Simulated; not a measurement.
# Coordination and I-127 quadrupole coupling in Tl4HgI6

Cell: a computed structure from the Materials Project (it need not be an observed phase), atoms as given.

Space group P4/mnc (No. 128); a = 9.6160, c = 9.5131 Å.

```csv
site,Wyckoff,site symmetry,x,y,z
Tl,8g,..2,0.8496,0.3496,0.7500
Hg,2a,4/m..,0.5000,0.5000,0.5000
I11,8h,m..,0.1756,0.3595,0.5000
I19,4e,4..,0.5000,0.5000,0.7886
```

One atom of each set is listed.

All values are calculated (DFT, PBE, plane waves and PAW, scalar-relativistic, 420 eV cutoff, Γ-centred 3×3×3 k-points, Fermi–Dirac smearing 0.02 eV), not measured.

Q(I-127) = -688.2 mb.

(1) Rank these I sites by |C_Q|, smallest first.
A. I11: 1 Hg at 3.40 Å, 6 Tl at 3.54–3.94 Å
B. I19: 1 Hg at 2.75 Å

Answers

(1) A (64.6 MHz, η = 0.10), B (970 MHz, η = 0.00).

An axis of threefold or higher order runs through I19, so V_zz lies along it and η is zero. Like point charges on the first shell alone (each adding as 1/d³) would give the same order.

Without spin–orbit coupling the gradients at and beside Hg, I and Tl can be off by some per cent, at some sites by more.

Run time: the run behind this (22 atoms in its input) needed 70 s on one thread of Intel Xeon Platinum 8488C (Sapphire Rapids), with a peak memory of 1.8 GiB. The host was shared with other jobs. The program was a development build.
